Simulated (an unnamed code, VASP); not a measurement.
# Cross-check of TlNiF3 between VASP and the unnamed code, part 2 of 2

One calculation is typed for both programs; each brings its own data sets. How far apart do they land? The cell is taken from a series of runs on this material, whose earlier steps may have relaxed, scaled, displaced or heated it; both programs get it as it stands.

VASP 6.6.1 and the unnamed code.

So far: The structure; the unnamed code: relaxation of cell and atoms, r2SCAN.

## Step 3: VASP: relaxation of cell and atoms, r2SCAN

Level of this step: r2SCAN, spin-polarised from a ferromagnetic start; plane waves and PAW (Tl_d, Ni, F) (VASP).

The same cell, functional, mesh and smearing now go to VASP, with its own data sets.

Lines of VASP's logs that name or quote its potential files are left out.

INCAR reads:

```
SYSTEM = TlNiF3
PREC = Accurate
ENCUT = 660
EDIFF = 1E-07
NELM = 200
ISMEAR = 0
SIGMA = 0.02
LREAL = .FALSE.
ALGO = Normal
METAGGA = R2SCAN
LASPH = .TRUE.
NBANDS = 32
ISPIN = 2
MAGMOM = -0 1.75 0.06 0.06 0.06
LMAXMIX = 4
LORBIT = 11
LWAVE = .FALSE.
LCHARG = .FALSE.
ISIF = 3
IBRION = 2
NSW = 80
EDIFFG = -0.005
GGA_COMPAT = .FALSE.
NELMIN = 4
LMIXTAU = .TRUE.
KPAR = 2
```

POSCAR reads:

```
TlNiF3
1.0
    4.0873580000      0.0000000000      0.0000000000
    0.0000000000      4.0873580000      0.0000000000
    0.0000000000      0.0000000000      4.0873580000
Tl Ni F
1 1 3
Direct
    0.5000000000      0.5000000000      0.5000000000
    0.0000000000      0.0000000000      0.0000000000
    0.5000000000      0.0000000000      0.0000000000
    0.0000000000      0.5000000000      0.0000000000
    0.0000000000      0.0000000000      0.5000000000
```

KPOINTS reads:

```
Automatic mesh
0
Gamma
6 6 6
0 0 0
```

PAW data sets: Tl_d, Ni and F (PBE family, release 64).

The run is started by

```bash
$ mpirun -np 2 vasp_std
```

Numbers of over 12 decimals in the logs are rounded to 6 here.

Output:

```text
[banner, memory and clock lines left out]
running    2 mpi-ranks, on    1 nodes
 distrk:  each k-point on    1 cores,    2 groups
 distr:  one band on    1 cores,    1 groups

 POSCAR found type information on POSCAR TlNiF
 POSCAR found :  3 types and       5 ions
|                                                                             |
|               ----> ADVICE to this user running VASP <----                  |
|                                                                             |
|     You enforced a specific xc type in the INCAR file but a different       |
|     [... a line on the potential file left out ...]
|     I HOPE YOU KNOW WHAT YOU ARE DOING!                                     |
|                                                                             |

 LDA part: xc-table for (None), standard interpolation
 POSCAR, INCAR and KPOINTS ok, starting setup
 FFT: planning ... GRIDC
 FFT: planning ... GRID_SOFT
 FFT: planning ... GRID
 WAVECAR not read
 entering main loop
       N       E                     dE             d eps       ncg     rms          rms(c)
DAV:   1     0.382357194986E+03    0.38236E+03   -0.26241E+04  2568   0.182E+03
DAV:   2    -0.578209437412E+02   -0.44018E+03   -0.40694E+03  2768   0.441E+02
DAV:   3    -0.987316882897E+02   -0.40911E+02   -0.40264E+02  3000   0.137E+02
DAV:   4    -0.994287632469E+02   -0.69707E+00   -0.69663E+00  2840   0.180E+01
DAV:   5    -0.994450225202E+02   -0.16259E-01   -0.16259E-01  3408   0.281E+00    0.160E+01
DAV:   6    -0.873239397366E+02    0.12121E+02   -0.35881E+01  3288   0.574E+01    0.206E+01
DAV:   7    -0.846845275534E+02    0.26394E+01   -0.32484E+00  2920   0.274E+01    0.986E+00
DAV:   8    -0.842586354482E+02    0.42589E+00   -0.65092E-01  2704   0.140E+01    0.577E+00
DAV:   9    -0.850185973282E+02   -0.75996E+00   -0.32160E-01  2696   0.576E+00    0.110E+00
DAV:  10    -0.850039722274E+02    0.14625E-01   -0.40916E-02  3392   0.426E+00    0.368E-01
DAV:  11    -0.850215370892E+02   -0.17565E-01   -0.23381E-02  2608   0.149E+00    0.237E-01
DAV:  12    -0.850259924679E+02   -0.44554E-02   -0.34905E-03  2720   0.492E-01    0.939E-02
DAV:  13    -0.850261323367E+02   -0.13987E-03   -0.33414E-04  3272   0.344E-01    0.498E-02
DAV:  14    -0.850261534321E+02   -0.21095E-04   -0.16171E-04  2768   0.106E-01    0.227E-02
DAV:  15    -0.850262044323E+02   -0.51000E-04   -0.36876E-05  2768   0.643E-02    0.614E-03
DAV:  16    -0.850262059000E+02   -0.14677E-05   -0.29854E-06  3168   0.149E-02    0.359E-03
DAV:  17    -0.850262073522E+02   -0.14521E-05   -0.88553E-07  3072   0.123E-02    0.928E-04
DAV:  18    -0.850262068260E+02    0.52612E-06   -0.16426E-07  2176   0.349E-03    0.404E-04
DAV:  19    -0.850262069170E+02   -0.90981E-07   -0.30001E-08  1784   0.159E-03
   1 F= -.85026207E+02 E0= -.85026207E+02  d E =-.850262E+02  mag=     2.0000
 curvature:   0.00 expect dE= 0.000E+00 dE for cont linesearch  0.000E+00
 trial: gam= 0.00000 g(F)=  0.000E+00 g(S)=  0.694E-03 ort = 0.000E+00 (trialstep = 0.100E+01)
 search vector abs. value=  0.694E-03
 bond charge predicted
       N       E                     dE             d eps       ncg     rms          rms(c)
DAV:   1    -0.850355414971E+02   -0.93347E-02   -0.15945E-01  2920   0.361E+00    0.708E-01
DAV:   2    -0.850271863648E+02    0.83551E-02   -0.21880E-02  2912   0.118E+00    0.214E-01
DAV:   3    -0.850266049063E+02    0.58146E-03   -0.19378E-03  2888   0.577E-01    0.143E-01
DAV:   4    -0.850265486641E+02    0.56242E-04   -0.26545E-04  2688   0.148E-01    0.727E-02
DAV:   5    -0.850265409170E+02    0.77472E-05   -0.85705E-05  2616   0.874E-02    0.343E-02
DAV:   6    -0.850265707736E+02   -0.29857E-04   -0.26859E-05  2624   0.463E-02    0.108E-02
DAV:   7    -0.850265782183E+02   -0.74446E-05   -0.36121E-06  3056   0.297E-02    0.473E-03
DAV:   8    -0.850265785060E+02   -0.28772E-06   -0.80272E-07  2704   0.902E-03    0.153E-03
DAV:   9    -0.850265784003E+02    0.10573E-06   -0.79378E-08  2024   0.450E-03    0.843E-04
DAV:  10    -0.850265787225E+02   -0.32220E-06   -0.64725E-08  1672   0.201E-03    0.385E-04
DAV:  11    -0.850265786889E+02    0.33574E-07   -0.73684E-09  1440   0.694E-04
   2 F= -.85026579E+02 E0= -.85026579E+02  d E =-.371772E-03  mag=     2.0000
 trial-energy change:   -0.000372  1 .order   -0.000299   -0.000694    0.000095
 step:   0.9199(harm=  0.8793)  dis= 0.00000  next Energy=   -85.026582 (dE=-0.376E-03)
 reached required accuracy - stopping structural energy minimisation
```

OUTCAR, selected parts (step 3):

```text
ion  position               nearest neighbor table
   1  0.500  0.500  0.500-   3 2.89   4 2.89   5 2.89   3 2.89   4 2.89   3 2.89   5 2.89   3 2.89
                             4 2.89   5 2.89   4 2.89   5 2.89   2 3.54   2 3.54   2 3.54   2 3.54
   2  0.000  0.000  0.000-   3 2.04   4 2.04   5 2.04   5 2.04   4 2.04   3 2.04   1 3.54   1 3.54
                             1 3.54   1 3.54   1 3.54   1 3.54   1 3.54   1 3.54
   3  0.500  0.000  0.000-   2 2.04   2 2.04   1 2.89   1 2.89   1 2.89   1 2.89
   4  0.000  0.500  0.000-   2 2.04   2 2.04   1 2.89   1 2.89   1 2.89   1 2.89
   5  0.000  0.000  0.500-   2 2.04   2 2.04   1 2.89   1 2.89   1 2.89   1 2.89

  LATTYP: Found a simple cubic cell.
 ALAT       =     4.0873580000

 Subroutine GETGRP returns: Found 48 space group operations
 (whereof 48 operations were pure point group operations)

The static configuration has the point symmetry O_h .

 Found     20 irreducible k-points:

   k-points           NKPTS =     20   k-points in BZ     NKDIM =     20   number of bands    NBANDS=     32

   dimension x,y,z NGX =    36 NGY =   36 NGZ =   36
   dimension x,y,z NGXF=    72 NGYF=   72 NGZF=   72

   ENCUT  =  660.0 eV  48.51 Ry    6.96 a.u.   8.56  8.56  8.56*2*pi/ulx,y,z

   NELECT =      44.0000    total number of electrons

 k-points in reciprocal lattice and weights: Automatic mesh
   0.00000000  0.00000000  0.00000000       0.005
   0.16666667  0.00000000  0.00000000       0.028
   0.33333333  0.00000000  0.00000000       0.028
   0.50000000  0.00000000  0.00000000       0.014
   0.16666667  0.16666667  0.00000000       0.056
   0.33333333  0.16666667  0.00000000       0.111
   0.50000000  0.16666667  0.00000000       0.056
   0.33333333  0.33333333  0.00000000       0.056
   0.50000000  0.33333333  0.00000000       0.056
[...]
0.50000000  0.50000000  0.33333333       0.028
   0.50000000  0.50000000  0.50000000       0.005

 average (electrostatic) potential at core
       1 -89.9774       2 -93.6031       3 -79.6339       4 -79.6339       5 -79.6339

 E-fermi :   2.9438

 spin component 1
 k-point     1 :       0.0000    0.0000    0.0000
  band No.  band energies     occupation
    ...
     19      -0.2859      1.00000
     20      -0.2854      1.00000
     21       0.6670      1.00000
     22       0.6671      1.00000
     23       0.6671      1.00000
     24       9.3315      0.00000
     25      11.7514      0.00000
     26      11.7514      0.00000
     27      11.7514      0.00000
     28      14.8429      0.00000
    ...

 k-point     2 :       0.1667    0.0000    0.0000
  band No.  band energies     occupation
    ...
     19       0.1153      1.00000
     20       0.6661      1.00000
     21       0.7938      1.00000
     22       0.8824      1.00000
     23       0.8826      1.00000
     24       9.1126      0.00000
     25      11.0554      0.00000
     26      11.6537      0.00000
     27      11.6537      0.00000
     28      15.1130      0.00000
    ...

 k-point     3 :       0.3333    0.0000    0.0000
  band No.  band energies     occupation
    ...
     19       0.6640      1.00000
     20       0.8217      1.00000
     21       1.1903      1.00000
     22       1.1904      1.00000
     23       1.8200      1.00000
     24       7.8148      0.00000
     25      11.4532      0.00000
     26      11.4532      0.00000
     27      11.4975      0.00000
     28      15.7549      0.00000
    ...

 k-point     4 :       0.5000    0.0000    0.0000
  band No.  band energies     occupation
    ...
     19       0.6629      1.00000
     20       1.1122      1.00000
     21       1.3157      1.00000
     22       1.3158      1.00000
     23       2.3357      1.00000
     24       7.0270      0.00000
     25      11.3506      0.00000
     26      11.3506      0.00000
     27      12.1278      0.00000
     28      15.9437      0.00000
    ...

 k-point     5 :       0.1667    0.1667    0.0000
  band No.  band energies     occupation
    ...
     19       0.7401      1.00000
     20       0.7829      1.00000
     21       0.8769      1.00000
     22       0.8931      1.00000
     23       1.2988      1.00000
     24       9.0305      0.00000
     25      10.4312      0.00000
     26      11.5544      0.00000
     27      11.5623      0.00000
     28      15.7671      0.00000
    ...

 k-point     6 :       0.3333    0.1667    0.0000
  band No.  band energies     occupation
    ...
     19       0.8905      1.00000
     20       1.0786      1.00000
     21       1.1952      1.00000
     22       1.2872      1.00000
     23       2.0176      1.00000
     24       8.0169      0.00000
     25      10.2420      0.00000
     26      11.3515      0.00000
     27      11.9174      0.00000
     28      15.9681      0.00000
    ...

  Total        0.0212530      0.0212530      0.0212530      0.0000000      0.0000000      0.0000000
  in kB        0.5009008      0.5009008      0.5009008      0.0000000      0.0000000      0.0000000
  external PRESSURE =       0.5009008 kB  Pullay stress =       0.0000000 kB

  energy-cutoff  :      660.00
  volume of cell :       67.98
      direct lattice vectors                 reciprocal lattice vectors
     4.081251399  0.000000000  0.000000000     0.245022887 -0.000000000  0.000000000
     0.000000000  4.081251399  0.000000000    -0.000000000  0.245022887  0.000000000
    -0.000000000 -0.000000000  4.081251399    -0.000000000 -0.000000000  0.245022887

 POSITION                                       TOTAL-FORCE (eV/Angst)
 -----------------------------------------------------------------------------------
      2.04063      2.04063      2.04063         0.000000     -0.000000      0.000000
      0.00000      0.00000      0.00000        -0.000000      0.000000      0.000000
      2.04063      0.00000      0.00000        -0.000000      0.000000      0.000000
      0.00000      2.04063      0.00000         0.000000      0.000000      0.000000
     -0.00000     -0.00000      2.04063        -0.000000     -0.000000      0.000000
 -----------------------------------------------------------------------------------
    total drift:                                0.000000      0.000000     -0.000000

  FREE ENERGIE OF THE ION-ELECTRON SYSTEM (eV)
  ---------------------------------------------------
  free  energy   TOTEN  =       -85.0265786889 eV

  energy  without entropy=      -85.0265786889  energy(sigma->0) =      -85.02657869

 reached required accuracy - stopping structural energy minimisation

 total charge
# of ion       s       p       d       tot
------------------------------------------
    1        1.354   0.090   9.675  11.119
    2        0.268   0.339   8.073   8.680
    3        1.735   4.379   0.000   6.113
    4        1.735   4.379   0.000   6.113
    5        1.735   4.379   0.000   6.113
--------------------------------------------------
tot          6.827  13.565  17.748  38.139

 magnetization (x)
# of ion       s       p       d       tot
------------------------------------------
    1       -0.001  -0.001  -0.000  -0.002
    2        0.013   0.011   1.780   1.805
    3        0.005   0.056   0.000   0.061
    4        0.005   0.056   0.000   0.061
    5        0.005   0.056   0.000   0.061
--------------------------------------------------
tot          0.028   0.179   1.780   1.987

[... 6 further parts left out ...]
```

CONTCAR:

```
TlNiF3
   1.00000000000000
     4.0812513994063337    0.0000000000000000    0.0000000000000000
     0.0000000000000000    4.0812513994063337    0.0000000000000000
    -0.0000000000000000   -0.0000000000000000    4.0812513994063337
  Tl              Ni              F
     1     1     3
Direct
     0.5000000000000000    0.5000000000000000    0.5000000000000000
     0.0000000000000000    0.0000000000000000    0.0000000000000000
     0.5000000000000000    0.0000000000000000    0.0000000000000000
     0.0000000000000000    0.5000000000000000    0.0000000000000000
     0.0000000000000000    0.0000000000000000    0.5000000000000000
```

The cell holds one magnetic atom, so no antiferromagnetic order fits into it.

## Step 4: Differences

Known differences besides the potentials themselves: VASP starts from the moments at which the unnamed code ended; VASP keeps PBE cores, the unnamed code makes them for the functional; the data sets hold 52 valence electrons in the unnamed code (on its default PAW (the set named soft_2) files) and 44 in VASP; the cutoff is 500 eV in the unnamed code and 660 eV in VASP; the unnamed code adds a Pulay correction to the stress that steers its cell, VASP none; site moments are counted in spheres of each program's own size. Total energies have different zeros and are not compared.

Both answers:

```tsv
quantity	unnamed code	VASP	difference
volume (Å³)	68.31	67.98	+0.48 %
edge a after relaxation, in the typed setting (Å)	4.088	4.081	+0.16 %
total moment (μB)	2.00	2.00	0.00
moment on Ni2 (μB)	1.75	1.80	-0.05
moment on F3 (μB)	0.06	0.06	0.00
moment on F4 (μB)	0.06	0.06	0.00
moment on F5 (μB)	0.06	0.06	0.00
```

## Step 5: What came out

```
difference in volume (relaxation of cell and atoms, r2SCAN) : 0.48 %
```

In words: The difference in volume is 0.48 % (relaxation of cell and atoms, r2SCAN), within the 1.2 % picked in this series as the mark of a large difference, as far as the stopping tolerances let one tell. The data sets hold unlike numbers of valence electrons (52 in the unnamed code and 44 in VASP), so part of the differences may come from the potentials. 1 further pair of this series is not shown here. How closely two codes agree says nothing of how well the functional describes the real material.

[Lines on the potential files, build, host, timing and source positions are cut from VASP's logs without a mark.]

[Logs are printed without paths, hosts, clocks, repeated set-up lines and the standing remarks that a program may print on its own settings, such as how far it seeks lower states.]

[Hosts, paths, dates, database ids (printed as entryN), source tags and the programs' standing remarks are cut or masked in the printed files.]

[VASP runs that did not converge can be left out without a line of their own.]
